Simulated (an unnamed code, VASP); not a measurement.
# BC63 (substitutional B in diamond): VASP beside the unnamed code

One calculation is typed for both programs; each brings its own data sets. How far apart do they land? Of the first pair: The structure shown is the start of the unnamed-code relaxation below; VASP solves that cell, so the two are compared at the walk's first step.

Calculated with the unnamed code; plane waves, with VASP 6.6.1 beside it; PBE.

## Step 1: Set-up

The cell holds 64 atoms: 63 C and 1 B. Cell: a = 7.177 Å, b = 7.177 Å, c = 7.177 Å, α = 90.0°, β = 90.0°, γ = 90.0°. It derives from C (C (Fd-3m)). Nearest the centre at fractional (0.375, 0.375, 0.375): B64 at 0.05 Å, C41 at 1.51 Å, C4 at 1.58 Å, C26 at 1.59 Å, C48 at 1.60 Å, C30 at 2.49 Å, C5 at 2.50 Å, C52 at 2.51 Å. The cell carries charge −1.

## Step 2: unnamed code: relaxation, PBE

The unnamed code runs on its default PAW (the set named soft_2) files.

The two programs are compared at the cell with which this relaxation starts, whose forces are those of its first step.

The input, input.yaml:

```yaml
crystal:
  lattice:
    - [7.17740749, 0.0, 0.0]
    - [0.0, 7.17740749, 0.0]
    - [0.0, 0.0, 7.17740749]
  atoms:
    - { symbol: C, position: [-0.00276975, -0.005866596, 0.2474621] }
    - { symbol: C, position: [-0.006760294, 0.248635107, 0.000982284] }
    - { symbol: C, position: [0.250859233, -0.004507216, -0.005241767] }
    - { symbol: C, position: [0.252722356, 0.246283584, 0.244774445] }
    - { symbol: C, position: [0.125511803, 0.131946724, 0.375102324] }
    - { symbol: C, position: [0.126367679, 0.381139797, 0.127993615] }
    - { symbol: C, position: [0.378774363, 0.129979382, 0.121919526] }
    - { symbol: B, position: [0.372156981, 0.375128857, 0.368641539] }
    - { symbol: C, position: [0.0046889, 0.003684629, 0.753600986] }
    - { symbol: C, position: [-0.006439961, 0.252321823, 0.501290514] }
    - { symbol: C, position: [0.245398358, -0.004297039, 0.497018432] }
    - { symbol: C, position: [0.256779685, 0.251052304, 0.751207437] }
    - { symbol: C, position: [0.126496494, 0.122857311, 0.868542541] }
    - { symbol: C, position: [0.122124449, 0.381223387, 0.623763048] }
    - { symbol: C, position: [0.371341942, 0.123221655, 0.630655572] }
    - { symbol: C, position: [0.377124431, 0.372655732, 0.868793504] }
    - { symbol: C, position: [-0.004535391, 0.494866121, 0.251266061] }
    - { symbol: C, position: [-0.001972084, 0.751210495, -0.006570767] }
    - { symbol: C, position: [0.253470239, 0.505919337, -0.001203438] }
    - { symbol: C, position: [0.246301309, 0.75352937, 0.245267915] }
    - { symbol: C, position: [0.130250348, 0.624261847, 0.379518668] }
    - { symbol: C, position: [0.127027077, 0.868342055, 0.125303496] }
    - { symbol: C, position: [0.374962807, 0.631959383, 0.124691785] }
    - { symbol: C, position: [0.374275758, 0.874711055, 0.368077474] }
    - { symbol: C, position: [-0.004152763, 0.504587749, 0.753199453] }
    - { symbol: C, position: [-0.004668483, 0.746139102, 0.503439204] }
    - { symbol: C, position: [0.244249958, 0.503802052, 0.498994613] }
    - { symbol: C, position: [0.255290765, 0.74857432, 0.745698299] }
    - { symbol: C, position: [0.126379597, 0.626382871, 0.881686835] }
    - { symbol: C, position: [0.127071459, 0.874871139, 0.63164995] }
    - { symbol: C, position: [0.37414806, 0.621118678, 0.619278206] }
    - { symbol: C, position: [0.379724507, 0.879816125, 0.876735903] }
    - { symbol: C, position: [0.497387165, 0.003203388, 0.255607208] }
    - { symbol: C, position: [0.497667622, 0.247976312, 0.006244524] }
    - { symbol: C, position: [0.754165276, -0.000136548, -0.005582224] }
    - { symbol: C, position: [0.751975577, 0.243321222, 0.249857135] }
    - { symbol: C, position: [0.619901703, 0.123702506, 0.379566538] }
    - { symbol: C, position: [0.630369566, 0.372303022, 0.121475307] }
    - { symbol: C, position: [0.878934412, 0.119487771, 0.12336748] }
    - { symbol: C, position: [0.881700372, 0.376345472, 0.376350595] }
    - { symbol: C, position: [0.504327518, -0.003625841, 0.754081084] }
    - { symbol: C, position: [0.498745574, 0.255678185, 0.496164114] }
    - { symbol: C, position: [0.752036924, -0.001127654, 0.493434276] }
    - { symbol: C, position: [0.74868852, 0.249210144, 0.743204005] }
    - { symbol: C, position: [0.622165632, 0.118955176, 0.876988933] }
    - { symbol: C, position: [0.620460545, 0.373080065, 0.629923067] }
    - { symbol: C, position: [0.877522579, 0.118783513, 0.623123496] }
    - { symbol: C, position: [0.881705183, 0.373315652, 0.874143916] }
    - { symbol: C, position: [0.501623029, 0.502879516, 0.243867826] }
    - { symbol: C, position: [0.501129254, 0.750085582, -0.006873635] }
    - { symbol: C, position: [0.746713066, 0.501994456, -0.005809269] }
    - { symbol: C, position: [0.752925134, 0.746865202, 0.255490539] }
    - { symbol: C, position: [0.618383297, 0.625405231, 0.377141125] }
    - { symbol: C, position: [0.620664284, 0.872782974, 0.129981541] }
    - { symbol: C, position: [0.868664284, 0.627875278, 0.124652347] }
    - { symbol: C, position: [0.875956, 0.880169117, 0.379571179] }
    - { symbol: C, position: [0.498835588, 0.497010703, 0.756183659] }
    - { symbol: C, position: [0.502062636, 0.749409077, 0.493372351] }
    - { symbol: C, position: [0.75129809, 0.502737033, 0.493726803] }
    - { symbol: C, position: [0.75577238, 0.750635078, 0.746152184] }
    - { symbol: C, position: [0.630694002, 0.622074547, 0.877747626] }
    - { symbol: C, position: [0.625441288, 0.873108778, 0.631690137] }
    - { symbol: C, position: [0.871447839, 0.619213719, 0.623440995] }
    - { symbol: C, position: [0.881498837, 0.872491504, 0.8750442] }
total_charge: -1
basis:
  ecutwfc: 420
  xc_grid: 2
hamiltonian:
  xc: pbe
kpoints:
  mp_grid: { grid: [1, 1, 1] }
scf:
  occupations: { method: fermi_dirac, width: 0.01 }
  max_iter: 120
relax:
  f_tol: 0.02
  max_steps: 80
  escape_saddle: false
output:
  forces: true
```

Run with:

```console
> dft run input.yaml --threads 4 --pin off --max-ram 7536MiB --backend cpu --events-out ev --progress --plain --runs-dir out
```

Numbers of over 12 decimals in the logs are rounded to 6 here.

The program printed:

```text
The last accepted step is kept in <dir> (removed where the run ends without a failure and the disk answers)
Engine: dft, aarch64-unknown-linux-gnu
Pseudopotentials: kind: paw
Pseudopotential: C, paw, valence charge 4, recommended cutoff 420 eV (normal), C.paw
Pseudopotential: B, paw, valence charge 3, recommended cutoff 420 eV (normal), B.paw
Functional definition: PBE
  parameter kappa = 0.804
  parameter beta = 0.066725
  exchange = pbe_x(kappa = kappa, mu = beta*pi^2/3)
  correlation = pbe_c(beta = beta)
Crystal: 64 atoms, lattice volume = 369.745 Å³
Basis set: ecut = 420 eV, 7123 PW (Γ), exchange–correlation on 96×96×96 points (8 copies of the dense FFT grid, shifted against one another)
Bands: 192, of which v1, the nominal top of the filled ones, is band 128 counted from 1 (127 counted from 0)
Symmetry: 1 space group operations
Space group: P1 (ITA 1), of the structure as read, at distance tolerance 7.2e-5 Å
k-points: 1
Non-local potential: C, projectors of the file, l = 0: 2, l = 1: 2, l = 2: 1
Non-local potential: B, projectors of the file, l = 0: 2, l = 1: 2, l = 2: 1
PAW form: soft (Blöchl's): semilocal exchange-correlation on the pseudo side does not see the compensation charge
PAW one-centre angular grid: C, 110 points (default); XC on 64 Gauss nodes
PAW one-centre angular grid: B, 110 points (default); XC on 64 Gauss nodes
Initial density: superposition of atomic densities (neutral atoms scaled as one to the charged cell's electrons: chi_scale 0, normalization atom), corrected by the library's trained network
Initial wavefunctions: pseudopotential atomic-orbital guess
Functional: x = pbe(κ = 0.804, μ = 0.219515), c = pbe(β = 0.066725)
SCF iter   1: F=—  HF=-15933.278828 eV  |F-HF|=—  |Δ(HF+E_count)|=         —  Δρ=6.18e-3  dr2=2.97e-1  ethr=1.77e-3  ⟨swp⟩=6.0  Hψ=840  notcnv=0  defer=23
preconditioner: auto → Resta (q_TF=auto, 2.566 Å⁻¹)  ε∞=4.4  [insulator: Δε(μ)=3.612 eV  Ē_g=16.831 eV  σ=0.010 eV  W_gap=1.00  n_scr=92 (ndim 8)  ℏωp=30.9 eV  f_vac=0.000  D(μ)=0.00/eV (n_scr^D=0)  ε∞_Penn≈4.4]
SCF iter   2: F=—  HF=-15933.217259 eV  |F-HF|=—  |Δ(HF+E_count)|=   6.16e-2  Δρ=3.30e-3  dr2=4.73e-2  ethr=1.16e-4  ⟨swp⟩=2.0  Hψ=237  notcnv=0  defer=54
SCF iter   3: F=—  HF=-15933.203795 eV  |F-HF|=—  |Δ(HF+E_count)|=   1.35e-2  Δρ=9.03e-4  dr2=2.24e-3  ethr=1.85e-5  ⟨swp⟩=4.0  Hψ=234  notcnv=0  defer=54
SCF iter   4: F=—  HF=-15933.204216 eV  |F-HF|=—  |Δ(HF+E_count)|=   4.21e-4  Δρ=1.82e-4  dr2=8.14e-5  ethr=8.74e-7  ⟨swp⟩=2.0  Hψ=281  notcnv=0  defer=54
iter 5 did not close the SCF: its close was put off for the readings that it lacked (scf_convergence_deferred on its scf_iter line)
SCF iter   5: F=-15933.204234 eV  HF=-15933.204231 eV  |F-HF|=2.95e-6  |Δ(HF+E_count)|=   1.53e-5  Δρ=5.63e-5  dr2=6.53e-6  ethr=3.18e-8  ⟨swp⟩=2.0  Hψ=264  notcnv=0  defer=54
SCF iter   6: F=-15933.204236 eV  HF=-15933.204236 eV  |F-HF|=7.04e-8  |Δ(HF+E_count)|=   4.33e-6  Δρ=1.28e-5  dr2=4.65e-7  ethr=2.55e-9  ⟨swp⟩=2.0  Hψ=473  notcnv=0
SCF 1 converged in 6 iterations: F = -15933.204236 eV  dr2 = 4.65e-7
  greatest PAW one-centre occupation: 0.649 electrons in one spin orbital (limit 2), on the C atom at site 26 (counted from 0), in its partial waves of l = 0
relax step   1: F+E_penalty+E_count = -15933.20423553 eV  Δ(F+E_penalty+E_count) = +0.000e0 eV  max|allowed force component| = 3.240e0 eV/Å  Δτ_max = 0.0000 Å  (6 SCF iters, dr2 threshold 1.00e-5 eV, accepted)
Initial density: handed on by an earlier stage of this run
Initial wavefunctions: those handed on with the density
iter 1 solved again at ethr=1.64e-4 eV; its pass at ethr=3.10e-3 eV (dr2=4.19e-1 eV) is discarded
SCF iter   1: F=—  HF=-15936.344750 eV  |F-HF|=—  |Δ(HF+E_count)|=         —  Δρ=1.43e-2  dr2=4.18e-1  ethr=1.64e-4  ⟨swp⟩=2.0  Hψ=684  notcnv=0  defer=53
preconditioner: auto → Resta (q_TF=auto, 2.566 Å⁻¹)  ε∞=4.3  [insulator: Δε(μ)=3.925 eV  Ē_g=16.911 eV  σ=0.010 eV  W_gap=1.00  n_scr=92 (ndim 8)  ℏωp=30.9 eV  f_vac=0.000  D(μ)=0.00/eV (n_scr^D=0)  ε∞_Penn≈4.3]
SCF iter   2: F=—  HF=-15936.261446 eV  |F-HF|=—  |Δ(HF+E_count)|=   8.33e-2  Δρ=7.21e-3  dr2=8.92e-2  ethr=1.63e-4  ⟨swp⟩=3.0  Hψ=255  notcnv=0  defer=53
SCF iter   3: F=—  HF=-15936.245436 eV  |F-HF|=—  |Δ(HF+E_count)|=   1.60e-2  Δρ=9.52e-4  dr2=1.72e-3  ethr=3.48e-5  ⟨swp⟩=2.0  Hψ=234  notcnv=0  defer=53
SCF iter   4: F=—  HF=-15936.245503 eV  |F-HF|=—  |Δ(HF+E_count)|=   6.64e-5  Δρ=2.11e-4  dr2=1.14e-4  ethr=6.72e-7  ⟨swp⟩=2.0  Hψ=301  notcnv=0  defer=53
SCF iter   5: F=-15936.245523 eV  HF=-15936.245525 eV  |F-HF|=1.78e-6  |Δ(HF+E_count)|=   2.22e-5  Δρ=5.25e-5  dr2=9.34e-6  ethr=3.91e-8  ⟨swp⟩=2.0  Hψ=574  notcnv=0
SCF 2 converged in 5 iterations: F = -15936.245523 eV  dr2 = 9.34e-6
  greatest PAW one-centre occupation: 0.646 electrons in one spin orbital (limit 2), on the C atom at site 26 (counted from 0), in its partial waves of l = 0
[...]
atom   3  C      0.00010837     0.00020652     0.00047567
  atom   4  C     -0.00023391     0.00051561    -0.00010813
  atom   5  C     -0.00040969     0.00022817    -0.00089104
  atom   6  C      0.00030100    -0.00000937    -0.00059768
  atom   7  C     -0.00002216     0.00004326     0.00016761
  atom   8  B      0.00020776     0.00080713     0.00061018
  atom   9  C     -0.00004527    -0.00035988    -0.00022068
  atom  10  C     -0.00020227    -0.00027744     0.00001295
  atom  11  C     -0.00025495    -0.00059125     0.00016890
  atom  12  C     -0.00054096    -0.00005321    -0.00055744
  atom  13  C      0.00015250    -0.00014512     0.00023296
  atom  14  C     -0.00051792    -0.00015441     0.00074821
  atom  15  C      0.00059340     0.00014014    -0.00002905
  atom  16  C     -0.00018978    -0.00007588     0.00058279
  atom  17  C      0.00013404    -0.00002584    -0.00030538
  atom  18  C      0.00001416    -0.00015382    -0.00003035
  atom  19  C      0.00024887    -0.00021745    -0.00049607
  atom  20  C      0.00032105    -0.00056199    -0.00010859
  atom  21  C     -0.00015856    -0.00065593    -0.00049787
  atom  22  C     -0.00051524    -0.00044920    -0.00001144
  atom  23  C      0.00040087     0.00045390     0.00010545
  atom  24  C     -0.00007514     0.00022281     0.00049072
  atom  25  C      0.00001905     0.00025063    -0.00046519
  atom  26  C      0.00051504    -0.00041300    -0.00014279
[...]
atom  57  C     -0.00015944     0.00011729    -0.00069452
  atom  58  C     -0.00000976     0.00053937    -0.00021136
  atom  59  C      0.00016863    -0.00008506    -0.00027986
  atom  60  C     -0.00006253    -0.00004177    -0.00006700
  atom  61  C     -0.00003390    -0.00000966    -0.00079814
  atom  62  C     -0.00051864    -0.00034463     0.00000927
  atom  63  C     -0.00019182     0.00021587     0.00042472
  atom  64  C     -0.00010019     0.00036666     0.00033847
  max |Σ_I F_I| component: 6.83e-5 eV/Å
--- Relaxed structure (5 steps of the walk, 5 accepted, 0 SCFs on fresh bases) ---
  F+E_penalty+E_count = -15936.91374504 eV   max|allowed force component| = 8.921e-4 eV/Å
  atoms:
    - { symbol: C, position: [-0.000434308, -0.000939387, 0.249882] }
    - { symbol: C, position: [-0.000436372, 0.250100, -0.0011574] }
    - { symbol: C, position: [0.250605, -0.000939451, -0.00116138] }
    - { symbol: C, position: [0.246992, 0.246483, 0.246271] }
    - { symbol: C, position: [0.124579, 0.124071, 0.372991] }
    - { symbol: C, position: [0.124575, 0.373204, 0.123860] }
    - { symbol: C, position: [0.373710, 0.124071, 0.123854] }
    - { symbol: B, position: [0.375202, 0.374696, 0.374477] }
    - { symbol: C, position: [0.000369271, -0.000135618, 0.749319] }
    - { symbol: C, position: [0.000505599, 0.249886, 0.499297] }
    - { symbol: C, position: [0.250391, -8.147654600955267e-7, 0.499298] }
    - { symbol: C, position: [0.250393, 0.249887, 0.749185] }
    - { symbol: C, position: [0.125286, 0.124784, 0.874243] }
    - { symbol: C, position: [0.124581, 0.376195, 0.625106] }
    - { symbol: C, position: [0.376699, 0.124074, 0.625109] }
    - { symbol: C, position: [0.375205, 0.374700, 0.874484] }
    - { symbol: C, position: [0.000501424, 0.499516, 0.249671] }
    - { symbol: C, position: [0.00036805, 0.749537, -0.000353054] }
    - { symbol: C, position: [0.250387, 0.499514, -0.00021466] }
    - { symbol: C, position: [0.250388, 0.749405, 0.249668] }
    - { symbol: C, position: [0.124576, 0.625332, 0.375979] }
    - { symbol: C, position: [0.125288, 0.874465, 0.124563] }
    - { symbol: C, position: [0.376696, 0.625326, 0.123857] }
    - { symbol: C, position: [0.375205, 0.874699, 0.374482] }
    - { symbol: C, position: [-0.000433579, 0.499298, 0.750121] }
[...]
- { symbol: C, position: [0.500019, 0.499514, 0.749188] }
    - { symbol: C, position: [0.500019, 0.749397, 0.499298] }
    - { symbol: C, position: [0.749905, 0.499513, 0.499300] }
    - { symbol: C, position: [0.750042, 0.749536, 0.749320] }
    - { symbol: C, position: [0.625122, 0.624620, 0.874248] }
    - { symbol: C, position: [0.625126, 0.874462, 0.624399] }
    - { symbol: C, position: [0.874967, 0.624617, 0.624400] }
    - { symbol: C, position: [0.875206, 0.874699, 0.874482] }
```

The job ended after 5.4 s (4 threads of Arm Neoverse V2, shared host; peak memory 0.48 GiB).

(Part 1 of 3 ends here.)

[Lines on the potential files, build, host, timing and source positions are cut from VASP's logs without a mark.]

[Logs are printed without paths, hosts, clocks, repeated set-up lines and the standing remarks that a program may print on its own settings, such as how far it seeks lower states.]

[Hosts, paths, dates, database ids (printed as entryN), source tags and the programs' standing remarks are cut or masked in the printed files.]

[VASP runs that did not converge can be left out without a line of their own.]
